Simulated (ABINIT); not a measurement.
**CaTiF6 in ABINIT: convergence with smearing width**

CaTiF6:

```
Ca Ti F
1.0
     2.88550    1.66594    4.71200
    -2.88550    1.66594    4.71200
     0.00000   -3.33189    4.71200
Ca Ti F
1 1 6
Direct
  0.60527 0.56691 0.48924
  0.99599 0.07417 0.92609
  0.20076 0.68265 0.20573
  0.14871 0.25853 0.83804
  0.78981 0.17381 0.21756
  0.83503 0.31322 0.71586
  0.18626 0.68289 0.83472
  0.73817 0.74782 0.27276
```

The cell isn't the ideal one: all atoms moved at random.

- Program: ABINIT 10.8.3 (patched build)
- Task: single point
- Functional: PBEsol
- Potentials or basis: JTH PAW PBE v2.0
- Cutoff: 626 eV
- k mesh: 3 × 3 × 3
- Occupations: cold (ABINIT), width 0.272 eV
- Spin: no spin polarisation

These are the settings of the first run; the series varies smearing width, with any setting tied to it.

Hardware: 4 MPI ranks on Arm Neoverse V2, with other jobs on the host.

Question: The values tried are 0.272 eV, 0.2 eV, 0.136 eV, 0.1 eV, 0.05 eV, 0.025 eV, 0.01 eV, loosest first. From which on does the energy stay within 1 meV/atom of the tightest run that finished?

Answer: From 0.136 eV on.

```
smearing width  energy less the tightest run (meV/atom)  pressure (GPa)  SCF cycles  CPU time (s)
      0.272 eV                                     2.80           48.82          20           280
        0.2 eV                                     1.51           48.84          20           280
      0.136 eV                                     0.00           48.87          20           280
        0.1 eV                                     0.00           48.87          20           280
       0.05 eV                                     0.00           48.87          20           280
      0.025 eV                                     0.00           48.87          20           280
       0.01 eV                                     0.00           48.87          20           290
```

Against the tightest run, the pressure stays within 0.1 GPa from 0.272 eV on. The tightest run that finished is the yardstick and may itself not be fully converged.

Caveat, for the tightest run too: the k mesh is coarse (spacing up to 0.44 Å⁻¹), so the values aren't converged; the atomic spheres overlap; the pressure on the cell as given is tens of GPa; the PAW data sets were made with another functional, which shifts forces and pressure a little.
